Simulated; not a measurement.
Runs of the program on ZnCdSe2. It takes space group P-4m2 (No. 115, tetragonal). Conventional cell: a = 4.150 Å, b = 4.150 Å, c = 5.962 Å, α = 90.00°, β = 90.00°, γ = 90.00°. Cd (site symmetry -4m2) is surrounded by 4 Se at 2.64 Å. Se (site symmetry 2mm) is surrounded by 2 Zn at 2.47 Å and 2 Cd at 2.64 Å. Around Zn (site symmetry -4m2) lie 4 Se at 2.47 Å. The cell comes from a database or a generator and needn't be the stable form of this composition.

```csv
level,spin,cutoff (eV),gap on the mesh (eV),pressure (GPa),largest force (eV/Å)
PBE,"SOC, no magnetisation",420,(a),1.7,0.04
revPBE,off,420,0.91,3.2,0.03
r2SCAN,off,500,(b),(c),0.01
RPBE,off,420,0.95,3.8,0.03
PBE,off,420,0.78,1.7,0.03
```

Alike in all rows: task band structure; potentials or basis built-in PAW; cell as given; k mesh 5 × 5 × 4; smearing fermi-dirac 0.05 eV.

Q: Fill in the values left out.

A: (a) 0.66; (b) 1.30; (c) -0.1.

Caveats: the PAW data sets come from PBE, with cores solved anew for the run's functional, which leaves a small shift of forces and pressure (some runs).

A k mesh can miss the band edges, and rows without SOC leave out spin-orbit coupling on Cd, Se.

Timing: 5 timed runs behind this (inputs of 4 atoms) took 23 to 85 s of wall time each (median 29 s), on 2 threads of Intel Xeon Platinum 8259CL (Skylake/Cascade Lake). Among them: revPBE band structure, 23 s; PBE band structure with spin-orbit coupling, 85 s. This isn't a like-for-like benchmark. The hosts were shared, so the times are rough. The program was a development build.
